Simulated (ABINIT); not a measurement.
Runs of ABINIT 10.8.3 (patched build) on ZnO (zincite). Symmetry: P6_3mc, No. 186, hexagonal system. The conventional cell has a = 3.249 Å, b = 3.249 Å, c = 5.206 Å, α = 90.00°, β = 90.00°, γ = 120.00°. Zn (site symmetry 3m) has 4 O at 1.97 to 1.98 Å as nearest neighbours. O (site symmetry 3m) is surrounded by 4 Zn at 1.97 to 1.98 Å. 

```tsv
task	level	potentials or basis	k mesh	cutoff (eV)	smearing	fine-grid cutoff	stop of the response cycle (tolvrs)	acoustic sum rule (asr)	mesh quality	gap on the mesh (eV)	pressure (GPa)	largest force (eV/Å)
single point	r2SCAN	JTH PAW PBE v2.0	7 × 7 × 4	762	fermi-dirac 0.05 eV	1360.57 eV	-	-	not flagged	1.21	-1.2	0.07
single point	r2SCAN	unnamed-code PAW PBE default generated set, frozen core	7 × 7 × 4	517	fermi-dirac 0.05 eV	1034.03 eV	-	-	not flagged	1.24	-1.2	0.07
dielectric tensor	PBE	PseudoDojo NC SR PBE v0.4.1 standard	6 × 6 × 4, shifted	1088	fixed	-	1e-08	1	coarse	-	(b)	0.07
single point	r2SCAN	SG15 NC PBE v1.2	7 × 7 × 4	1361	fermi-dirac 0.05 eV	-	-	-	not flagged	1.27	(a)	0.08
single point	r2SCAN	PseudoDojo NC SR PBE v0.4.1 standard	7 × 7 × 4	1361	fermi-dirac 0.05 eV	-	-	-	not flagged	1.06	-0.8	0.07
```

Alike in all rows: no spin polarisation; cell as given.

Question: Estimate the missing entries.

Answer: (a) -0.6; (b) 4.2.

Caveats: some runs use coarse meshes; the PAW data sets were made with another functional, which shifts forces and pressure a little (some runs); the potentials were made for another functional, which shifts forces and pressure (some runs); the atomic spheres overlap (some runs); the cell is more than 3 GPa from zero pressure, which shifts response properties (some runs).

The runs don't all hold the same shells in valence.

Time and hardware: 5 timed runs behind this (inputs of 4 atoms) needed 55 s to 17 min of wall time each (median 1.7 min), on 4 MPI ranks of Arm Neoverse N1 or Arm Neoverse V2. The hosts were shared with other jobs.
